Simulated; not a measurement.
## Ga in place of Al across 4 hosts

Each run holds one such defect in a supercell of its host and relaxes the ions at the host's lattice; DFT with the program (plane waves and PAW, scalar-relativistic, PBE). A charged cell has a uniform background.

```
                     host  source of the cell  atoms in the cell  neighbours in the host (Å)  after relaxing (Å)  change (%)  gap on the mesh (eV)
              AlH3 (R-3c)                 COD                 32                 6 H at 1.71                1.73        +1.2                   1.8
   AlN (P6_3mc, wurtzite)                 COD                 48                 4 N at 1.89           1.94–1.96        +2.7                   4.1
   Al2O3 (R-3c, corundum)                 COD                 40            6 O at 1.85–1.97           1.90–2.06        +3.2                   5.9
AlAs (F-43m, zinc blende)                 COD                 54                4 As at 2.45                   ?           ?                     ?
```

(1) Estimate the withheld values for AlAs (F-43m, zinc blende).

Results:

(1) after relaxing (Å): 2.46; change (%): +0.3; gap on the mesh (eV): 1.5. The neighbours move outwards in 3 and inwards in 0 of the 4 cells, and by less than 0.7 % in the rest. The change is +3.2 % in Al2O3 (R-3c, corundum) at one end and +0.3 % in AlAs (F-43m, zinc blende) at the other.

The perfect cells hold 32 to 54 atoms, so the defects feel their images. The calculated pressure of the neutral cells reaches 10 GPa. The atoms started on their sites, so minima off the site may be missed. Runs in which the defect rebuilt its surroundings (a neighbour moved by more than 0.75 Å, or the shell split) are left out, so the table shows the tamer cases.

Run times: 4 timed runs behind this (inputs of 32 to 54 atoms) needed 20 s to 2.7 min of wall time each, on 1 to 4 threads of various Arm Neoverse and Intel Xeon processors. Launch command of the longest: `dft run input.yaml --threads 1 --pin off --max-ram 3072MiB --backend cpu --events-out ev --progress --plain --runs-dir out`. The machines were shared, so the times are rough. The program was a development build.
